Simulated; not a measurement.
# K2CaC2O6: which input changes reach the field gradients?

Cell: a COD entry, taken as it stands.

```cif
data_K2CaC2O6
_symmetry_space_group_name_H-M 'R-3m:H'
_symmetry_Int_Tables_number 166
_cell_length_a 5.3870
_cell_length_b 5.3870
_cell_length_c 18.1600
_cell_angle_alpha 90.000
_cell_angle_beta 90.000
_cell_angle_gamma 120.000
loop_
_atom_site_label
_atom_site_type_symbol
_atom_site_symmetry_multiplicity
_atom_site_Wyckoff_symbol
_atom_site_fract_x
_atom_site_fract_y
_atom_site_fract_z
K K 6 c 0.0000 0.0000 0.2091
Ca Ca 3 a 0.0000 0.0000 0.0000
C C 6 c 0.0000 0.0000 0.5894
O O 18 h 0.1376 0.8624 0.5874
```

One atom of each set is listed; the run and its k-mesh use a cell of 11 atoms with edges of 6.81, 6.81, 6.81 Å.

Reference run. Method: Kohn–Sham DFT, PBE, plane waves and PAW, scalar-relativistic, 420 eV cutoff, Γ-centred 5×5×5 k-points, Fermi–Dirac smearing 0.02 eV.

It gives V_zz (10²¹ V/m²) O -11.80 (η 0.99), C 2.64 (η 0.00), K 2.21 (η 0.00), among others. Each of these runs changes the input as listed (caps on SCF iterations aside):

A. total_charge: not typed → 1; kpoints.mp_grid.grid: [5, 5, 5] → [2, 2, 2]
B. hamiltonian.xc: pbe → pbe96

(1) Which of these changes matter for the gradients?

Results:

(1) 

```json
{"run": "A", "O V_zz (η)": "9.28 (0.24)", "C V_zz (η)": "2.60 (0.00)", "K V_zz (η)": "1.96 (0.00)", "largest change of a gradient tensor, all atoms": "6.05", "note": "converged; cell charge +1 on a uniform background; no gap left; mesh coarser than the reference's; on O the largest value lies along another axis; odd number of electrons without spin polarisation"}
{"run": "B", "O V_zz (η)": "–", "C V_zz (η)": "–", "K V_zz (η)": "–", "largest change of a gradient tensor, all atoms": "–", "note": "refused: hamiltonian.xc: unknown variant `pbe96`"}
```

Run A moves a gradient tensor by up to 6.05, on O (V_zz from -11.80 to 9.28). Run B holds an unknown functional.

Run A changes total_charge, kpoints.mp_grid.grid together, so the table can't tell their shares apart.

On the reference run: At this cell the principal stresses reach 5 GPa in size with PBE, which can matter for small gradients. The largest force is 0.8 eV/Å, so the atoms aren't at the calculated equilibrium and relaxing them would move these values.
